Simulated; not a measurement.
SrH₂I₂O₇: ¹⁷O NMR of the central transition

Cell: a COD entry, ions relaxed with PBE at fixed cell.

Space group C2/c (No. 15); a = 13.1012, b = 7.7480, c = 8.9003 Å, β = 132.56°.

| site | Wyckoff | site symmetry | x | y | z |
| --- | --- | --- | --- | --- | --- |
| Sr | 4e | 2 | 0.5000 | 0.6531 | 0.7500 |
| H | 8f | 1 | 0.4714 | 0.2572 | 0.6363 |
| I | 8f | 1 | 0.3130 | 0.0337 | 0.7994 |
| O11 | 8f | 1 | 0.3151 | 0.0875 | 0.0021 |
| O15 | 8f | 1 | 0.4215 | 0.8355 | 0.9123 |
| O19 | 8f | 1 | 0.1432 | 0.9337 | 0.6222 |
| O23 | 4e | 2 | 0.5000 | 0.3297 | 0.7500 |

One atom of each set is listed; the run and its k-mesh use a cell of 24 atoms with edges of 7.61, 7.61, 8.90 Å.

Computed with an electronic-structure code: DFT, PBE, plane waves and PAW, scalar-relativistic, 420 eV cutoff, Γ-centred 4×4×4 k-points, Fermi–Dirac smearing 0.02 eV.

¹⁷O has I = 5/2 and Q = -25.58 mb (Pyykkö 2018); at 9.4 T its Larmor frequency is ν₀ = 54.3 MHz. Only the quadrupole interaction is simulated: positions count from each site's isotropic chemical shift, and shift anisotropy, dipolar and J coupling are left out.

Question: What does the ¹⁷O spectrum (static powder) show for each site?

Answer: 

| site | first shell | C_Q (MHz) | η | P_Q (MHz) | δ_QIS (ppm) | breadth (kHz) |
| --- | --- | --- | --- | --- | --- | --- |
| O11 | 1 I at 1.83 Å; also 2 Sr at 2.75–3.13 Å, 1 I at 2.83 Å | -9.04 | 0.08 | 9.04 | -167 | 50.2 |
| O15 | 1 I at 1.86 Å; also 1 H at 1.78 Å, 1 Sr at 2.67 Å | -8.40 | 0.07 | 8.41 | -144 | 43.2 |
| O19 | 1 I at 1.81 Å; also 2 Sr at 2.56–3.25 Å | -8.65 | 0.13 | 8.67 | -153 | 48.0 |
| O23 | 2 H at 0.98 Å, angle 110°; also 1 Sr at 2.51 Å | 8.49 | 0.83 | 9.40 | -180 | 72.7 |

δ_QIS = −(ν_Q²/30ν₀²)[I(I+1) − 3/4](1 + η²/3) × 10⁶ ppm with ν_Q = 3|C_Q|/[2I(2I−1)]; it falls as 1/B₀² in ppm, and the breadth as 1/B₀ in kHz.

At O11, O15 and O19 V_zz points along its bond to I (within 3°) in each case.

Without spin–orbit coupling the gradients at and beside I can be off by some per cent, at some sites by more.

The relaxation (8 steps) took 6.3 min of wall time (6.3 min of CPU time) and 1.1 GiB at its peak, on 1 thread of Arm Neoverse V1 (aarch64; 8 cores open to the job, memory cap 3.0 GiB, no GPU), a shared host with a load of 0.2 a core.
